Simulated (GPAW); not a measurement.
Input of a GPAW 26.7.0 run:

The input run.py:

```python
import numpy as np
from ase.dft.bandgap import bandgap
from ase.io import read, write
from gpaw import GPAW, PW
from gpaw.response.df import DielectricFunction

atoms = read('POSCAR')

calc = GPAW(mode=PW(550),
            xc='PBE',
            kpts={'size': (6, 6, 3), 'gamma': True},
            occupations={'name': 'fermi-dirac', 'width': 0.001},
            nbands=28,
            convergence={'density': 1e-06},
            maxiter=150,
            txt='gpaw.txt')
atoms.calc = calc
energy = atoms.get_potential_energy()
calc.write('gs.gpw')
write('result.traj', atoms)
print(f'Energy: {energy:.6f} eV')
print('Fermi level:', round(calc.get_fermi_level(), 4), 'eV')
print(f'Gap: {bandgap(calc)[0]:.4f} eV, direct: {bandgap(calc, direct=True)[0]:.4f} eV')

for size in [(7, 7, 4)]:
    name = 'x'.join(str(n) for n in size)
    dense = calc.fixed_density(kpts={'size': size, 'gamma': True},
                               nbands=62, convergence={'bands': 56, 'eigenstates': 1e-7},
                               update_fermi_level=True, txt=f'dense-{name}.txt')
    dense.write(f'{name}.gpw', mode='all')
    df = DielectricFunction(f'{name}.gpw', frequencies=np.array([0.0]), hilbert=False, eta=0.001,
                            ecut=80, nbands=56, intraband=False, txt=f'df-{name}.txt')
    for xc in ['LR0.1']:
        for direction in ['x', 'y', 'z', [0, 1, 1], [1, 0, 1], [1, 1, 0]]:
            e0, e = df.get_macroscopic_dielectric_constant(xc=xc, direction=direction)
            print(f'{name} {xc} {direction}: {e0:.4f} without, {e:.4f} with local fields')
```

Contents of POSCAR:

```
MgTe
1.0
    4.5200000000      0.0000000000      0.0000000000
   -2.2600000000      3.9144348251      0.0000000000
    0.0000000000      0.0000000000      7.3300000000
Te Mg
2 2
Direct
    0.6666666667      0.3333333333      0.8850000000
    0.3333333333      0.6666666667      0.3850000000
    0.6666666667      0.3333333333      0.5000000000
    0.3333333333      0.6666666667      0.0000000000
```

Potentials or basis: GPAW PAW data sets (gpaw-data 1.2.1), pw.

Command:

```bash
$ OMP_NUM_THREADS=1 python run.py
```

Question: Estimate the electronic dielectric tensor (diagonal).

Answer: 5.06, 5.06, 5.19.

Question: Predict the band gap on the k mesh.

Answer: 2.57 eV, direct.

Electronic dielectric tensor:
```
5.06 0.00 0.00
0.00 5.06 0.00
0.00 0.00 5.19
```

Caveat: the long-wavelength limit can be off by a per cent or two; spin-orbit coupling is left out, which moves the levels of the heavy elements; an odd mesh through Γ misses points on the zone boundary, where band edges often lie.

The GPAW run behind this (4 atoms in its input) took 1.8 min (wall time) on one thread of AMD EPYC 7B13 (Zen 3). The host was shared, so the time is rough.
